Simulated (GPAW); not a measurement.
# GaN (Fm-3m) in GPAW: further runs

Aim: see how the results for GaN move with the level of theory and the settings. Levels: BLYP, BLYP+D3(BJ), BLYP+D4. Tasks: relaxation of cell and atoms.

All numbers are computed with GPAW 26.7.0; they aren't measurements. Logs are shortened: lines on timing, memory, paths and dates and some standing lists are left out, and cuts for length are marked. The log counts tension as positive stress, the text compression.

**1. The crystal as given**

Symmetry: Fm-3m, No. 225, cubic system. The conventional cell has a = 4.270 Å, b = 4.270 Å, c = 4.270 Å, α = 90.00°, β = 90.00°, γ = 90.00°. Ga (site symmetry m-3m) is surrounded by 6 N at 2.14 Å. N (site symmetry m-3m) is surrounded by 6 Ga at 2.14 Å.

Measurements of this composition are mostly on another form, of space group No. 186.

**2. Relaxation of cell and atoms, BLYP**

File run.py:

```python
from ase.filters import FrechetCellFilter
from ase.io import read, write
from ase.optimize import BFGS
from gpaw import GPAW, PW, setup_paths

setup_paths.insert(0, '.')

atoms = read('GaN.xyz')

calc = GPAW(mode=PW(800),
            xc='BLYP',
            kpts={'size': (11, 11, 11), 'gamma': True},
            occupations={'name': 'fermi-dirac', 'width': 0.05},
            nbands=11,
            convergence={'density': 1e-05, 'forces': 0.0001},
            eigensolver='davidson',
            maxiter=150,
            txt='gpaw.txt')
atoms.calc = calc
opt = BFGS(FrechetCellFilter(atoms), trajectory='relax.traj', logfile='-')
done = opt.run(fmax=0.02, steps=60)
calc.write('gs.gpw')
write('result.traj', atoms)
print('Converged:', done)
print('Cell:', atoms.cell.cellpar().round(4))
print('Volume:', round(atoms.get_volume(), 4))
print(atoms.get_scaled_positions().round(5))
```

File GaN.xyz:

```xyz
2
Lattice="0.0000000000 2.1352350000 2.1352350000 2.1352350000 0.0000000000 2.1352350000 2.1352350000 2.1352350000 0.0000000000" Properties=species:S:1:pos:R:3 pbc="T T T"
Ga     0.0000000000      0.0000000000      0.0000000000
N      2.1352350000      2.1352350000      2.1352350000
```

Potentials or basis: PAW data sets generated in the run's folder for this functional, pw.

Command:

```sh
$ gpaw-setup -f BLYP Ga N
$ OMP_NUM_THREADS=1 python run.py
```

gpaw.txt:

```text
__  _  _
 | _ |_)|_||  |
 |__||  | ||/\| - 26.7.0

Input parameters:
  mode=PW(ecut=800.0),
  convergence={'density': 1e-05, 'forces': 0.0001},
  eigensolver=Davidson(niter=2),
  kpts=MonkhorstPack(size=(11, 11, 11), gamma=True),
  maxiter=150,
  nbands=11,
  occupations=Occupations(name='fermi-dirac', width=0.05),
  xc=XC(name='BLYP')

Diagonalizing LCAO Hamiltonian
Converting LCAO to pw mode

              N

       Ga

Atoms  # Å, Bohr magnetons
|   | symbol |        x |        y |        z |    initial magnetic moments |
|---|--------|----------|----------|----------|-----------------------------|
| 0 |     Ga | 0.000000 | 0.000000 | 0.000000 | ( 0.0000,  0.0000,  0.0000) |
| 1 |      N | 2.135235 | 2.135235 | 2.135235 | ( 0.0000,  0.0000,  0.0000) |

Unit cell  # Å
| periodic |        x |        y |        z |  lengths |    angles |
|----------|----------|----------|----------|----------|-----------|
|      yes | 0.000000 | 2.135235 | 2.135235 | 3.019678 | 60.000000 |
|      yes | 2.135235 | 0.000000 | 2.135235 | 3.019678 | 60.000000 |
|      yes | 2.135235 | 2.135235 | 0.000000 | 3.019678 | 60.000000 |

Number of symmetries: 48
Symmetry operations  # r_c * U_cc + t_c -> r_c
|    | kind |            matrix            |
|----|------|------------------------------|
|  0 |  σ   |  1, 0, 0,  1, 0,-1,  1,-1, 0 |
|  1 |  C2  |  1, 0, 0,  1,-1, 0,  1, 0,-1 |
|  2 |  E   |  1, 0, 0,  0, 1, 0,  0, 0, 1 |
|  3 |  σ   |  1, 0, 0,  0, 0, 1,  0, 1, 0 |
|  4 |  C4  |  1, 0,-1,  1, 0, 0,  1,-1, 0 |
|  5 |  S6  |  1, 0,-1,  1,-1, 0,  1, 0, 0 |
|  6 |  σ   |  1, 0,-1,  0, 1,-1,  0, 0,-1 |
|  7 |  C3  |  1, 0,-1,  0, 0,-1,  0, 1,-1 |
[... 165 lines left out ...]
convergence criteria:
- Maximum integral of absolute [dens]ity change: 1e-05 electrons / valence electron
- Maximum change in the atomic [forces] across last 2 cycles: 0.0001 eV/Ang OR
Maximum error relative to the maximum force is below inf
- Maximum [total energy] change in last 3 cyles: 0.0005 eV / valence electron
- Maximum integral of absolute [eigenst]ate change: 4e-08 eV^2 / valence electron
maximum number of iterations: 150

SCF iterations
|iter     | |      energy | eigst |  dens |force |
|---------|-|-------------|-------|-------|------|
|iter:   1| |  -11.852674 | -0.20 |       |      |
|iter:   2| |  -11.327134 | -1.79 | -0.55 |      |
|iter:   3| |   -9.912978 | -0.78 | -0.61 |      |
|iter:   4| |   -9.909556 | -2.45 | -1.30 |      |
|iter:   5| |   -9.909605c| -3.74 | -1.57 |      |
|iter:   6| |   -9.909497c| -4.73 | -2.83 |      |
|iter:   7| |   -9.909507c| -5.96 | -3.24 |      |
|iter:   8| |   -9.909506c| -7.83c| -4.09 |      |
|iter:   9| |   -9.909506c| -8.83c| -4.90 |      |
|iter:  10| |   -9.909506c|-10.52c| -5.67c|      |
|iter:  11| |   -9.909506c|-11.62c| -6.32c|-24.46c|

Converged in 11 steps
Energy contributions relative to reference atoms: (reference = -54378.754124)

Energy contributions:
  Kinetic:          24.721780
  Coulomb:         -20.080129
  Zero:              0.134978
  External:          0.000000
  Xc:              -14.686063
  Entropy:          -0.000144
  Spinorbit:         0.000000
  ----------------------------
  Free energy:      -9.909579
  Extrapolated:     -9.909506
[... 26 lines left out ...]
Stress tensor  # eV/Ang^3
|         x |         y |         z |
|-----------|-----------|-----------|
| -0.058238 |  0.000000 |  0.000000 |
|  0.000000 | -0.058238 | -0.000000 |
|  0.000000 | -0.000000 | -0.058238 |

Forces  # eV/Ang
|       x |        y |        z |
|---------|----------|----------|
| 0.00000 |  0.00000 |  0.00000 |  # Ga   0
| 0.00000 | -0.00000 | -0.00000 |  # N    1

Interpolating wave functions to new cell

              N

       Ga

Atoms  # Å, Bohr magnetons
|   | symbol |         x |        y |        z |    initial magnetic moments |
|---|--------|-----------|----------|----------|-----------------------------|
| 0 |     Ga | -0.000000 | 0.000000 | 0.000000 | ( 0.0000,  0.0000,  0.0000) |
| 1 |      N |  2.143899 | 2.143899 | 2.143899 | ( 0.0000,  0.0000,  0.0000) |

Unit cell  # Å
| periodic |         x |        y |        z |  lengths |    angles |
|----------|-----------|----------|----------|----------|-----------|
|      yes | -0.000000 | 2.143899 | 2.143899 | 3.031932 | 60.000000 |
|      yes |  2.143899 | 0.000000 | 2.143899 | 3.031932 | 60.000000 |
|      yes |  2.143899 | 2.143899 | 0.000000 | 3.031932 | 60.000000 |

Number of symmetries: 48
Symmetry operations  # r_c * U_cc + t_c -> r_c
|    | kind |            matrix            |
|----|------|------------------------------|
|  0 |  σ   |  1, 0, 0,  1, 0,-1,  1,-1, 0 |
|  1 |  C2  |  1, 0, 0,  1,-1, 0,  1, 0,-1 |
|  2 |  E   |  1, 0, 0,  0, 1, 0,  0, 0, 1 |
|  3 |  σ   |  1, 0, 0,  0, 0, 1,  0, 1, 0 |
|  4 |  C4  |  1, 0,-1,  1, 0, 0,  1,-1, 0 |
|  5 |  S6  |  1, 0,-1,  1,-1, 0,  1, 0, 0 |
|  6 |  σ   |  1, 0,-1,  0, 1,-1,  0, 0,-1 |
|  7 |  C3  |  1, 0,-1,  0, 0,-1,  0, 1,-1 |
|  8 |  S6  |  1,-1, 0,  1, 0, 0,  1, 0,-1 |
|  9 |  C4  |  1,-1, 0,  1, 0,-1,  1, 0, 0 |
| 10 |  C3  |  1,-1, 0,  0,-1, 1,  0,-1, 0 |
| 11 |  σ   |  1,-1, 0,  0,-1, 0,  0,-1, 1 |
| 12 |  σ   |  0, 1, 0,  1, 0, 0,  0, 0, 1 |
| 13 |  C4  |  0, 1, 0,  0, 1,-1, -1, 1, 0 |
[... 220 lines left out ...]
Stress tensor  # eV/Ang^3
|         x |         y |         z |
|-----------|-----------|-----------|
| -0.040163 | -0.000000 | -0.000000 |
| -0.000000 | -0.040163 | -0.000000 |
| -0.000000 | -0.000000 | -0.040163 |

Forces  # eV/Ang
|        x |       y |        z |
|----------|---------|----------|
|  0.00000 | 0.00000 |  0.00000 |  # Ga   0
| -0.00000 | 0.00000 | -0.00000 |  # N    1

Interpolating wave functions to new cell

              N

       Ga

Atoms  # Å, Bohr magnetons
|   | symbol |         x |         y |         z |    initial magnetic moments |
|---|--------|-----------|-----------|-----------|-----------------------------|
| 0 |     Ga | -0.000000 | -0.000000 | -0.000000 | ( 0.0000,  0.0000,  0.0000) |
| 1 |      N |  2.164067 |  2.164067 |  2.164067 | ( 0.0000,  0.0000,  0.0000) |

Unit cell  # Å
| periodic |        x |        y |        z |  lengths |    angles |
|----------|----------|----------|----------|----------|-----------|
|      yes | 0.000000 | 2.164067 | 2.164067 | 3.060453 | 60.000000 |
|      yes | 2.164067 | 0.000000 | 2.164067 | 3.060453 | 60.000000 |
|      yes | 2.164067 | 2.164067 | 0.000000 | 3.060453 | 60.000000 |

Number of symmetries: 48
Symmetry operations  # r_c * U_cc + t_c -> r_c
|    | kind |            matrix            |
|----|------|------------------------------|
|  0 |  σ   |  1, 0, 0,  1, 0,-1,  1,-1, 0 |
|  1 |  C2  |  1, 0, 0,  1,-1, 0,  1, 0,-1 |
|  2 |  E   |  1, 0, 0,  0, 1, 0,  0, 0, 1 |
|  3 |  σ   |  1, 0, 0,  0, 0, 1,  0, 1, 0 |
|  4 |  C4  |  1, 0,-1,  1, 0, 0,  1,-1, 0 |
|  5 |  S6  |  1, 0,-1,  1,-1, 0,  1, 0, 0 |
|  6 |  σ   |  1, 0,-1,  0, 1,-1,  0, 0,-1 |
|  7 |  C3  |  1, 0,-1,  0, 0,-1,  0, 1,-1 |
[... 173 lines left out ...]
SCF iterations
|iter     | |      energy | eigst |  dens |force |
|---------|-|-------------|-------|-------|------|
|iter:   1| |   -9.951336 |       |       |      |
|iter:   2| |   -9.947815 | -3.91 | -1.65 |      |
|iter:   3| |   -9.936069 | -3.02 | -1.69 |      |
|iter:   4| |   -9.935821 | -4.36 | -2.48 |      |
|iter:   5| |   -9.935736c| -4.95 | -2.70 |      |
|iter:   6| |   -9.935736c| -6.14 | -3.60 |      |
|iter:   7| |   -9.935737c| -6.93 | -4.11 |      |
|iter:   8| |   -9.935737c| -8.29c| -5.10c|      |
|iter:   9| |   -9.935737c| -9.32c| -5.52c|-24.02c|

Converged in 9 steps
Energy contributions relative to reference atoms: (reference = -54378.754124)

Energy contributions:
  Kinetic:          18.965776
  Coulomb:         -15.357416
  Zero:              0.128341
  External:          0.000000
  Xc:              -13.671989
  Entropy:          -0.000899
  Spinorbit:         0.000000
  ----------------------------
  Free energy:      -9.936186
  Extrapolated:     -9.935737
[... 26 lines left out ...]
Stress tensor  # eV/Ang^3
|         x |         y |         z |
|-----------|-----------|-----------|
| -0.002857 |  0.000000 |  0.000000 |
|  0.000000 | -0.002857 | -0.000000 |
|  0.000000 | -0.000000 | -0.002857 |

Forces  # eV/Ang
|       x |        y |        z |
|---------|----------|----------|
| 0.00000 |  0.00000 |  0.00000 |  # Ga   0
| 0.00000 | -0.00000 | -0.00000 |  # N    1

Interpolating wave functions to new cell

              N

       Ga

Atoms  # Å, Bohr magnetons
|   | symbol |         x |         y |         z |    initial magnetic moments |
|---|--------|-----------|-----------|-----------|-----------------------------|
| 0 |     Ga | -0.000000 | -0.000000 | -0.000000 | ( 0.0000,  0.0000,  0.0000) |
| 1 |      N |  2.165667 |  2.165667 |  2.165667 | ( 0.0000,  0.0000,  0.0000) |

Unit cell  # Å
| periodic |        x |        y |        z |  lengths |    angles |
|----------|----------|----------|----------|----------|-----------|
|      yes | 0.000000 | 2.165667 | 2.165667 | 3.062715 | 60.000000 |
|      yes | 2.165667 | 0.000000 | 2.165667 | 3.062715 | 60.000000 |
|      yes | 2.165667 | 2.165667 | 0.000000 | 3.062715 | 60.000000 |

Number of symmetries: 48
Symmetry operations  # r_c * U_cc + t_c -> r_c
|    | kind |            matrix            |
|----|------|------------------------------|
|  0 |  σ   |  1, 0, 0,  1, 0,-1,  1,-1, 0 |
|  1 |  C2  |  1, 0, 0,  1,-1, 0,  1, 0,-1 |
|  2 |  E   |  1, 0, 0,  0, 1, 0,  0, 0, 1 |
|  3 |  σ   |  1, 0, 0,  0, 0, 1,  0, 1, 0 |
|  4 |  C4  |  1, 0,-1,  1, 0, 0,  1,-1, 0 |
|  5 |  S6  |  1, 0,-1,  1,-1, 0,  1, 0, 0 |
|  6 |  σ   |  1, 0,-1,  0, 1,-1,  0, 0,-1 |
|  7 |  C3  |  1, 0,-1,  0, 0,-1,  0, 1,-1 |
[... 225 lines left out ...]
Stress tensor  # eV/Ang^3
|         x |         y |         z |
|-----------|-----------|-----------|
| -0.000184 |  0.000000 |  0.000000 |
|  0.000000 | -0.000184 |  0.000000 |
|  0.000000 |  0.000000 | -0.000184 |

Forces  # eV/Ang
|        x |       y |       z |
|----------|---------|---------|
|  0.00000 | 0.00000 | 0.00000 |  # Ga   0
| -0.00000 | 0.00000 | 0.00000 |  # N    1

# Writing to gs.gpw (mode='')
```

Wall time 27 s (1 thread of Arm Neoverse V2, shared host); peak memory 0.2 GiB.

What came out:

```yaml
Free_energy: -9.9365 eV
Relaxed_volume: 10.16 Å³/atom
Relaxed_cell: a = 3.063 Å, b = 3.063 Å, c = 3.063 Å, α = 60.00°, β = 60.00°, γ = 60.00°
Space_group_after_relaxing_to_0.05_Å: Fm-3m (No. 225)
Energy_gained_by_relaxing: 13.2 meV/atom
Ionic_steps: 4
Pressure_after_relaxing: 0.0 GPa
Band_gap_on_the_k_mesh: 0.16 eV, indirect (least direct gap 1.88 eV)
```

Step by step:
| step | energy change (eV) | largest force (eV/Å) | pressure (GPa) | volume (Å³) |
| --- | --- | --- | --- | --- |
| 1 | 0.0000 | 0.0000 | 9.33 | 19.47 |
| 2 | -0.0125 | 0.0000 | 6.43 | 19.71 |
| 3 | -0.0262 | 0.0000 | 0.46 | 20.27 |
| 4 | -0.0265 | 0.0000 | 0.03 | 20.31 |

Final structure:
```xyz
2
Lattice="0.0000 2.1657 2.1657 2.1657 0.0000 2.1657 2.1657 2.1657 0.0000" Properties=species:S:1:pos:R:3 pbc="T T T"
Ga    0.0000    0.0000    0.0000
N     2.1657    2.1657    2.1657
```

Caveat: the data sets keep Ga 3d, Li 1s and Be 1s frozen, and some such compounds lay over 1.5 % in volume off other programs; the real-space grid changes only in steps as the cell moves; an odd mesh through Γ misses points on the zone boundary, where band edges often lie.

**3. Relaxation of cell and atoms, BLYP+D3(BJ)**

run.py: that of step 2 with these lines changed.

```diff
@@ -1 +1,2 @@
+from ase.calculators.mixing import SumCalculator
 from ase.filters import FrechetCellFilter
@@ -3,2 +4,3 @@
 from ase.optimize import BFGS
+from dftd3.ase import DFTD3
 from gpaw import GPAW, PW, setup_paths
@@ -18,3 +20,3 @@
             txt='gpaw.txt')
-atoms.calc = calc
+atoms.calc = SumCalculator([calc, DFTD3(method='blyp', damping='d3bj')])
 opt = BFGS(FrechetCellFilter(atoms), trajectory='relax.traj', logfile='-')
```

GaN.xyz is that of step 2.

Potentials or basis: PAW data sets generated in the run's folder for this functional, pw.

Command:

```sh
$ gpaw-setup -f BLYP Ga N
$ OMP_NUM_THREADS=1 python run.py
```

It took 21 s on 1 thread of Arm Neoverse V2, shared host; peak memory 0.19 GiB.

It converged, with:

```yaml
Free_energy: -11.2194 eV
Relaxed_volume: 9.65 Å³/atom
Relaxed_cell: a = 3.011 Å, b = 3.011 Å, c = 3.011 Å, α = 60.00°, β = 60.00°, γ = 60.00°
Space_group_after_relaxing_to_0.05_Å: Fm-3m (No. 225)
Energy_gained_by_relaxing: 0.1 meV/atom
Ionic_steps: 3
Pressure_after_relaxing: 0.0 GPa
Band_gap_on_the_k_mesh: 0.49 eV, indirect (least direct gap 2.49 eV)
Dispersion_energy_per_atom: -0.661 eV
```

Step by step:
| step | energy change (eV) | largest force (eV/Å) | pressure (GPa) | volume (Å³) |
| --- | --- | --- | --- | --- |
| 1 | 0.0000 | 0.0000 | -1.93 | 19.47 |
| 2 | -0.0003 | 0.0000 | -1.37 | 19.42 |
| 3 | -0.0003 | 0.0000 | 0.02 | 19.30 |

Final structure:
```yaml
crystal:
  lattice:
    - [0.00000, 2.12913, 2.12913]
    - [2.12913, 0.00000, 2.12913]
    - [2.12913, 2.12913, 0.00000]
  atoms:
    - { symbol: Ga, position: [0.00000, 0.00000, 0.00000] }
    - { symbol: N, position: [0.50000, 0.50000, 0.50000] }
```

Levels at points of the mesh, in eV from the valence-band top:
```
           k point  band 1  band 2  band 3  band 4  band 5  band 6  band 7
(0.00, 0.00, 0.00)  -16.95   -0.44   -0.44   -0.44    2.05   14.12   14.12
```

Caveat: the data sets keep Ga 3d, Li 1s and Be 1s frozen, and some such compounds lay over 1.5 % in volume off other programs; the real-space grid changes only in steps as the cell moves; an odd mesh through Γ misses points on the zone boundary, where band edges often lie.

**4. Relaxation of cell and atoms, BLYP+D4**

run.py: that of step 3 with these lines changed.

```diff
@@ -1,6 +1,7 @@
+from ase import Atoms
 from ase.calculators.mixing import SumCalculator
 from ase.filters import FrechetCellFilter
-from ase.io import read, write
+from ase.io import write
 from ase.optimize import BFGS
-from dftd3.ase import DFTD3
+from dftd4.ase import DFTD4
 from gpaw import GPAW, PW, setup_paths
@@ -9,3 +10,9 @@
 
-atoms = read('GaN.xyz')
+atoms = Atoms(['Ga', 'N'],
+              cell=[[0.0, 2.135235, 2.135235],
+                    [2.135235, 0.0, 2.135235],
+                    [2.135235, 2.135235, 0.0]],
+              scaled_positions=[[0.0, 0.0, 0.0],
+                                [0.5, 0.5, 0.5]],
+              pbc=True)
 
@@ -20,3 +27,3 @@
             txt='gpaw.txt')
-atoms.calc = SumCalculator([calc, DFTD3(method='blyp', damping='d3bj')])
+atoms.calc = SumCalculator([calc, DFTD4(method='blyp')])
 opt = BFGS(FrechetCellFilter(atoms), trajectory='relax.traj', logfile='-')
```

Command:

```sh
$ gpaw-setup -f BLYP Ga N
$ OMP_NUM_THREADS=1 python run.py
```

It took 47 s on 1 thread of Arm Neoverse V2, shared host; peak memory 0.22 GiB.

It converged, with:

```yaml
Free_energy: -11.6439 eV
Relaxed_volume: 9.51 Å³/atom
Relaxed_cell: a = 2.997 Å, b = 2.997 Å, c = 2.997 Å, α = 60.00°, β = 60.00°, γ = 60.00°
Space_group_after_relaxing_to_0.05_Å: Fm-3m (No. 225)
Energy_gained_by_relaxing: 2.6 meV/atom
Ionic_steps: 3
Pressure_after_relaxing: 0.1 GPa
Band_gap_on_the_k_mesh: 0.58 eV, indirect (least direct gap 2.67 eV)
Dispersion_energy_per_atom: -0.885 eV
```

The path:
```tsv
step	energy change (eV)	largest force (eV/Å)	pressure (GPa)	volume (Å³)
1	0.0000	0.0000	-5.12	19.47
2	-0.0030	0.0000	-3.67	19.34
3	-0.0052	0.0000	0.14	19.02
```

Final structure:
```yaml
crystal:
  lattice:
    - [0.00015, 2.11891, 2.11891]
    - [2.11891, 0.00015, 2.11891]
    - [2.11891, 2.11891, 0.00015]
  atoms:
    - { symbol: Ga, position: [0.00000, 0.00000, 0.00000] }
    - { symbol: N, position: [0.50000, 0.50000, 0.50000] }
```

Levels at points of the mesh, in eV from the valence-band top:
```csv
k point,band 1,band 2,band 3,band 4,band 5,band 6,band 7
"(0.00, 0.00, 0.00)",-17.09,-0.45,-0.45,-0.45,2.22,14.19,14.19
```

Caveat: the data sets keep Ga 3d, Li 1s and Be 1s frozen, and some such compounds lay over 1.5 % in volume off other programs; the real-space grid changes only in steps as the cell moves; an odd mesh through Γ misses points on the zone boundary, where band edges often lie. A hybrid or GW would open this gap; BLYP tends to underestimate it.

**5. Overview**

```tsv
level	gap on the mesh (eV)	pressure (GPa)	relaxed volume (Å³/atom)
BLYP	0.16	0.0	10.16
BLYP+D3(BJ)	0.49	0.0	9.65
BLYP+D4	0.58	0.1	9.51
```

Alike in all rows: task relaxation of cell and atoms; potentials or basis PAW data sets generated in the run's folder for this functional, pw; no spin polarisation; cell relaxed; k mesh 11 × 11 × 11; cutoff (eV) 800; smearing fermi-dirac 0.05 eV.

Caveats: the data sets keep Ga 3d, Li 1s and Be 1s frozen, and some such compounds lay over 1.5 % in volume off other programs; the real-space grid changes only in steps as the cell moves; an odd mesh through Γ misses points on the zone boundary, where band edges often lie.

Total energies depend on the potentials used, so only differences within one code and one set of settings carry meaning.
